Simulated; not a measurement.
**NMR crystallography of Zn2GeO4: given against relaxed positions**

Start: a COD entry, taken as it stands.

```
CELL_PARAMETERS angstrom
7.13485 4.11931 3.19375
-7.13485 4.11931 3.19375
0.00000 -8.23862 3.19375
ATOMIC_POSITIONS crystal
Zn 0.79800 0.56200 0.38900
Zn 0.38900 0.79800 0.56200
Zn 0.56200 0.38900 0.79800
Zn 0.20200 0.43800 0.61100
Zn 0.61100 0.20200 0.43800
Zn 0.43800 0.61100 0.20200
Zn 0.13200 0.89600 0.72300
Zn 0.72300 0.13200 0.89600
Zn 0.89600 0.72300 0.13200
Zn 0.86800 0.10400 0.27700
Zn 0.27700 0.86800 0.10400
Zn 0.10400 0.27700 0.86800
Ge 0.46500 0.22900 0.05600
Ge 0.05600 0.46500 0.22900
Ge 0.22900 0.05600 0.46500
Ge 0.53500 0.77100 0.94400
Ge 0.94400 0.53500 0.77100
Ge 0.77100 0.94400 0.53500
O 0.31700 0.00500 0.96600
O 0.96600 0.31700 0.00500
O 0.00500 0.96600 0.31700
O 0.68300 0.99500 0.03400
O 0.03400 0.68300 0.99500
O 0.99500 0.03400 0.68300
O 0.62500 0.31200 0.27200
O 0.27200 0.62500 0.31200
O 0.31200 0.27200 0.62500
O 0.37500 0.68800 0.72800
O 0.72800 0.37500 0.68800
O 0.68800 0.72800 0.37500
O 0.97300 0.64100 0.63600
O 0.63600 0.97300 0.64100
O 0.64100 0.63600 0.97300
O 0.02700 0.35900 0.36400
O 0.36400 0.02700 0.35900
O 0.35900 0.36400 0.02700
O 0.57900 0.24900 0.92200
O 0.92200 0.57900 0.24900
O 0.24900 0.92200 0.57900
O 0.42100 0.75100 0.07800
O 0.07800 0.42100 0.75100
O 0.75100 0.07800 0.42100
```

Sites (sets of like atoms) are named by element and the number of their first atom in this list.

Level of theory: DFT, PBE, plane waves and PAW, scalar-relativistic, 420 eV cutoff, Γ-centred 3×3×3 k-points, Fermi–Dirac smearing 0.02 eV.

The largest force at the start is 1.1 eV/Å. Relaxing the ions at fixed cell moves them by 0.151 Å at most (atom 23, O) and 0.099 Å rms.

| site | atom | moved (Å) | first shell before | first shell after | V_zz before (10²¹ V/m²) | η before |
| --- | --- | --- | --- | --- | --- | --- |
| Zn1 | 1 | 0.072 | 4 O at 1.89–2.00 Å | 4 O at 1.94–1.98 Å | -2.70 | 0.75 |
| Zn7 | 7 | 0.067 | 4 O at 1.89–2.00 Å | 4 O at 1.94–1.97 Å | -2.95 | 0.81 |
| Ge | 13 | 0.005 | 4 O at 1.75–1.79 Å | 4 O at 1.77–1.78 Å | 2.36 | 0.40 |
| O19 | 19 | 0.151 | 1 Ge at 1.76 Å, 2 Zn at 1.96–1.99 Å | 1 Ge at 1.77 Å, 2 Zn at 1.95–1.97 Å | -9.19 | 0.98 |
| O25 | 25 | 0.149 | 1 Ge at 1.75 Å, 2 Zn at 1.97–2.00 Å | 1 Ge at 1.77 Å, 2 Zn at 1.96–1.98 Å | -9.12 | 0.95 |
| O31 | 31 | 0.114 | 1 Ge at 1.76 Å, 2 Zn at 2.00 Å | 1 Ge at 1.78 Å, 2 Zn at 1.94 Å | -9.05 | 0.90 |
| O37 | 37 | 0.036 | 1 Ge at 1.79 Å, 2 Zn at 1.89 Å | 1 Ge at 1.77 Å, 2 Zn at 1.95 Å | -9.58 | 0.86 |

(1) What are V_zz and η after the relaxation?

## Answers

(1) 

| site | atom | V_zz after | η after | change of V_zz |
| --- | --- | --- | --- | --- |
| Zn1 | 1 | 2.21 | 0.70 | – |
| Zn7 | 7 | 2.02 | 0.84 | – |
| Ge | 13 | 1.97 | 0.59 | – |
| O19 | 19 | -9.65 | 0.94 | -0.46 |
| O25 | 25 | -9.85 | 0.91 | -0.73 |
| O31 | 31 | -9.81 | 0.73 | -0.76 |
| O37 | 37 | -9.85 | 0.91 | -0.27 |

The largest change of V_zz along a kept axis is on O31, from -9.05 to -9.81. The whole tensor moves most on Ge, by 3.57 along its most changed direction. In per cent, |V_zz| changes by +3 to +8 on O (all sites that start above 0.5, bar those whose gradient vanishes or changes sign or whose main axis turns by over 40°). Where |V_zz| stays above 0.1 and the axes keep their order, η moves most on O31, from 0.90 to 0.73. On Zn7, Zn1, Ge the largest principal value lies along another axis in the second run, so the two V_zz can't be compared directly.

Before: At this cell the principal stresses reach 5 GPa in size with PBE, which can matter for small gradients.

Of two timed runs behind this (inputs of 42 atoms), the shorter needed 1.7 min of wall time and the longer 5.4 min, on one thread of Intel Xeon Platinum 8259CL (Skylake/Cascade Lake). Launch command: `dft run input.yaml --threads 1 --pin off --max-ram 3072MiB --backend cpu --events-out ev --progress --plain --runs-dir out`. The hosts were shared, and the program was a development build.
